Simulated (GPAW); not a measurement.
Runs of GPAW 26.7.0 on FeO (Wuestite). It takes space group Fm-3m (No. 225, cubic). The conventional cell has a = 4.311 Å, b = 4.311 Å, c = 4.311 Å, α = 90.00°, β = 90.00°, γ = 90.00°. Around Fe (site symmetry m-3m) lie 6 O at 2.16 Å. O (site symmetry m-3m) is surrounded by 6 Fe at 2.16 Å. 

```csv
task,level,potentials or basis,cell,k mesh,cutoff (eV),maxiter,band path,band points,eigensolver,optimizer,mesh quality,gap on the mesh (eV),pressure (GPa),moment (μB),V0 of scaled cells (Å³/atom),B0 (GPa)
band structure,PBEsol,"PAW data sets generated in the run's folder for this functional, pw",as given,9 × 9 × 9,800,150,"GXWKGLUWLK,UX",80,-,-,not flagged,-,(b),4.00,-,-
equation of state,PW91,"PAW data sets generated in the run's folder for this functional, pw",as given,9 × 9 × 9,800,150,-,-,-,-,not flagged,-,-,-,10.06,189
band structure,LDA,"PAW data sets generated in the run's folder for this functional, pw",as given,9 × 9 × 9,800,150,"GXWKGLUWLK,UX",100,-,-,not flagged,-,-15.4,4.00,-,-
band structure,revTPSS,"GPAW PAW data sets (gpaw-data 1.2.1), pw",as given,9 × 9 × 9,800,150,"GXWKGLUWLK,UX",80,davidson,-,not flagged,-,-4.3,4.00,-,-
band structure,r2SCAN,"GPAW PAW data sets (gpaw-data 1.2.1), pw",as given,11 × 11 × 11,800,150,"GXWKGLUWLK,UX",100,-,-,not flagged,-,-4.8,4.00,-,-
equation of state,optPBE-vdW,"GPAW PAW data sets (gpaw-data 1.2.1), pw",as given,9 × 9 × 9,800,150,-,-,-,-,not flagged,-,-,-,10.30,183
relaxation of cell and atoms,BLYP,"PAW data sets generated in the run's folder for this functional, pw",relaxed,11 × 11 × 11,800,150,-,-,davidson,FIRE,not flagged,none,0.6,4.00,-,-
single point,HSE06,"GPAW PAW data sets (gpaw-data 1.2.1), pw",as given,4 × 4 × 4,600,60,-,-,-,-,coarse,none,-,4.03,-,-
band structure,M06-L,"GPAW PAW data sets (gpaw-data 1.2.1), pw",as given,9 × 9 × 9,800,150,"GXWKGLUWLK,UX",80,-,-,not flagged,-,-3.5,4.00,-,-
band structure,BLYP,"PAW data sets generated in the run's folder for this functional, pw",as given,11 × 11 × 11,800,150,"GXWKGLUWLK,UX",80,davidson,-,not flagged,-,(a),4.00,-,-
band structure,PW91,"PAW data sets generated in the run's folder for this functional, pw",as given,9 × 9 × 9,800,150,"GXWKGLUWLK,UX",60,-,-,not flagged,-,(c),4.00,-,-
```

Alike in all rows: spin collinear, ferromagnetic start; smearing fermi-dirac 0.05 eV.

Question: Estimate the missing entries.

Answer: (a) 6.2; (b) -7.0; (c) 0.1.

Caveats: some runs use coarse meshes; a cell with one magnetic atom can't hold antiferromagnetic order, which such compounds often take (some runs); semilocal functionals often make such compounds metallic where correlation or magnetic order opens a gap, which also shifts bond lengths (some runs); the PAW data sets were made with another functional, which shifts forces and pressure a little (some runs); so large a pressure means that the cell lies far from this level's equilibrium, or that cutoff or potentials fall short (some runs); each step starts from the last one's moments, so a moment once lost doesn't come back (some runs); the real-space grid changes only in steps as the cell moves (some runs); exact exchange converges slowly with the k mesh, and this mesh is small (some runs).

A gap of «none» marks a metal or a gap under the smearing width.

Runs at the PBE level aren't shown here.

Cost: 11 timed runs behind this (inputs of 2 atoms) took 51 s to 16 min of wall time each (median 3.3 min), on 1 to 4 threads or MPI ranks of Arm Neoverse V1. For example: PW91 band structure, 51 s on one thread; BLYP band structure, 67 s on one thread; BLYP cell relaxation, 2.1 min on one thread; r2SCAN band structure, 3.3 min on one thread; PW91 equation of state, 3.5 min on one thread; HSE06 single point, 16 min on 4 MPI ranks. This isn't a like-for-like benchmark. The hosts were shared with other jobs.
